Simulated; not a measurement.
## ZrSi17C18: course of a relaxation

Method: DFT PBE, scalar-relativistic, plane waves, PAW. (420 eV cutoff, 2×2×2 k-mesh, shifted by half a step, Gaussian smearing of 0.01 eV, no spin polarisation)

What was changed: Zr on a Si site (Wyckoff letter b), charge +0, atoms relaxed at the host's cell.

In a supercell of 36 atoms the defect feels its periodic images.

Spin polarisation was left out.

Command:

```bash
dft run input.yaml --threads 4 --pin off --max-ram 10240MiB --backend cpu --events-out ev --progress --plain --runs-dir out
```

Input:

```yaml
crystal:
  lattice:
    - [0.0, 5.3553911397, 5.0742922929]
    - [-4.6379047741, -2.6776955698, 5.0742922929]
    - [4.6379047741, -2.6776955698, 5.0742922929]
  atoms:
    - { symbol: Zr, position: [0.3946269421, 0.7226506708, 0.379594031] }
    - { symbol: Si, position: [0.7220827913, 0.7220827913, 0.0554161246] }
    - { symbol: Si, position: [0.3887494579, 0.3887494579, 0.7220827913] }
    - { symbol: Si, position: [0.3887494579, 0.0554161246, 0.0554161246] }
    - { symbol: Si, position: [0.7220827913, 0.3887494579, 0.3887494579] }
    - { symbol: Si, position: [0.0554161246, 0.7220827913, 0.7220827913] }
    - { symbol: Si, position: [0.0554161246, 0.3887494579, 0.0554161246] }
    - { symbol: Si, position: [0.7220827913, 0.0554161246, 0.7220827913] }
    - { symbol: Si, position: [0.0554161246, 0.0554161246, 0.3887494579] }
    - { symbol: Si, position: [0.4443050135, 0.7776383468, 0.7776383468] }
    - { symbol: Si, position: [0.7776383468, 0.7776383468, 0.4443050135] }
    - { symbol: Si, position: [0.4443050135, 0.4443050135, 0.1109716802] }
    - { symbol: Si, position: [0.4443050135, 0.1109716802, 0.4443050135] }
    - { symbol: Si, position: [0.7776383468, 0.4443050135, 0.7776383468] }
    - { symbol: Si, position: [0.1109716802, 0.7776383468, 0.1109716802] }
    - { symbol: Si, position: [0.1109716802, 0.4443050135, 0.4443050135] }
    - { symbol: Si, position: [0.7776383468, 0.1109716802, 0.1109716802] }
    - { symbol: Si, position: [0.1109716802, 0.1109716802, 0.7776383468] }
    - { symbol: C, position: [0.51309001, 0.8528756388, 0.5156678328] }
    - { symbol: C, position: [0.8473616532, 0.8473616532, 0.1806949865] }
    - { symbol: C, position: [0.5140283198, 0.5140283198, 0.8473616532] }
    - { symbol: C, position: [0.5140283198, 0.1806949865, 0.1806949865] }
    - { symbol: C, position: [0.8473616532, 0.5140283198, 0.5140283198] }
    - { symbol: C, position: [0.1806949865, 0.8473616532, 0.8473616532] }
    - { symbol: C, position: [0.1806949865, 0.5140283198, 0.1806949865] }
    - { symbol: C, position: [0.8473616532, 0.1806949865, 0.8473616532] }
    - { symbol: C, position: [0.1806949865, 0.1806949865, 0.5140283198] }
    - { symbol: C, position: [0.2370979991, 0.5694537327, 0.5728092146] }
    - { symbol: C, position: [0.567204761, 0.57602057, 0.2355302853] }
    - { symbol: C, position: [0.2362505421, 0.2362505421, 0.9029172087] }
    - { symbol: C, position: [0.2414738062, 0.8892615688, 0.2250853022] }
    - { symbol: C, position: [0.5695838754, 0.2362505421, 0.5695838754] }
    - { symbol: C, position: [0.9029172087, 0.5695838754, 0.9029172087] }
    - { symbol: C, position: [0.9029172087, 0.2362505421, 0.2362505421] }
    - { symbol: C, position: [0.5695838754, 0.9029172087, 0.9029172087] }
    - { symbol: C, position: [0.9029172087, 0.9029172087, 0.5695838754] }
  host:
    lattice:
      - [3.0919365161, 0.0, 0.0]
      - [-1.545968258, 2.6776955698, 0.0]
      - [0.0, 0.0, 5.0742922929]
    atoms:
      - { symbol: Si, position: [0.3333333333, 0.6666666667, 0.4995817072] }
      - { symbol: Si, position: [0.6666666667, 0.3333333333, 0.9995817072] }
      - { symbol: C, position: [0.3333333333, 0.6666666667, 0.8754182928] }
      - { symbol: C, position: [0.6666666667, 0.3333333333, 0.3754182928] }
basis:
  ecutwfc: 420
  xc_grid: 2
kpoints:
  mp_grid: { grid: [2, 2, 2], shift: [0.5, 0.5, 0.5] }
hamiltonian:
  xc: pbe
scf:
  occupations: { method: gaussian, width: 0.01 }
output:
  forces: true
  stress: false
  eigenvalues: true
  charged_corrections:
    defect_position: [0.38874946, 0.72208279, 0.38874946]
    epsilon: [[10.2148, 0.0, 0.0], [0.0, 10.2148, 0.0], [0.0, 0.0, 11.3838]]
  write_density: true
  write_potential: true
  elf: true
  volumetric_format: npy
relax:
  adjacent_minimum: "off"
  f_tol: 0.025
  max_steps: 45
```

F is the free energy.

Steps:

| step | F − F(1) (eV) | largest force component (eV/Å) |
| --- | --- | --- |
| 1 | 0.0000 | 10.165 |
| 2 | -3.0480 | 2.309 |
| 3 | -3.3312 | 0.381 |
| 4 | -3.3515 | 0.073 |
| 5 | -3.3519 | 0.005 |

Relaxed structure:

```
CELL_PARAMETERS angstrom
0.00000 5.35539 5.07429
-4.63790 -2.67770 5.07429
4.63790 -2.67770 5.07429
ATOMIC_POSITIONS crystal
Zr 0.38617 0.71923 0.38548
Si 0.72511 0.72081 0.05319
Si 0.38775 0.38694 0.72443
Si 0.38776 0.05817 0.05319
Si 0.72511 0.38694 0.38707
Si 0.05388 0.72081 0.72443
Si 0.05630 0.38936 0.05561
Si 0.72228 0.05534 0.72159
Si 0.05388 0.05818 0.38707
Si 0.44604 0.77909 0.78117
Si 0.78187 0.77909 0.44534
Si 0.44797 0.43988 0.10613
Si 0.44604 0.11492 0.44534
Si 0.77798 0.44474 0.77728
Si 0.10682 0.78103 0.10613
Si 0.10682 0.43988 0.44728
Si 0.77798 0.11103 0.11099
Si 0.11168 0.11103 0.77728
C 0.52626 0.85932 0.52557
C 0.84535 0.84691 0.18084
C 0.51385 0.51459 0.84466
C 0.51385 0.17841 0.18084
C 0.84535 0.51458 0.51316
C 0.18153 0.84691 0.84466
C 0.18352 0.51658 0.18283
C 0.84802 0.18108 0.84733
C 0.18153 0.17841 0.51316
C 0.21791 0.55097 0.58925
C 0.58994 0.55098 0.21723
C 0.23748 0.23655 0.90281
C 0.21791 0.92300 0.21723
C 0.57040 0.23997 0.56971
C 0.90349 0.57054 0.90281
C 0.90350 0.23656 0.23679
C 0.57040 0.90346 0.90623
C 0.90691 0.90345 0.56971
```

The run converged. The run took 43 s on 4 threads of Arm Neoverse V1, on a shared host, peak memory 1.1 GiB.